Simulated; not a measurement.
Run times of several calculations on Na2CO3

Cell: 12 atoms, space group C2/m, a = 5.162 Å, b = 5.162 Å, c = 5.996 Å, α = 100.21°, β = 100.21°, γ = 60.96°.

All runs are DFT with the program on 1 thread of Arm Neoverse V1 (aarch64; 8 cores open to the job, memory cap 2.5 GiB, no GPU), a shared host.

(1) Rank the runs by wall time, shortest first.
A. single point at relaxed positions, r2SCAN, 500 eV, 5×5×4 k-points, smearing 0.02 eV
B. relaxation of the ions, PBE, 420 eV, 5×5×4 k-points, smearing 0.02 eV
C. single point, PBE, 420 eV, 5×5×4 k-points, smearing 0.02 eV

Results:

(1) C (17 s, 0.48 GiB), A (36 s, 0.79 GiB), B (58 s, 0.49 GiB).
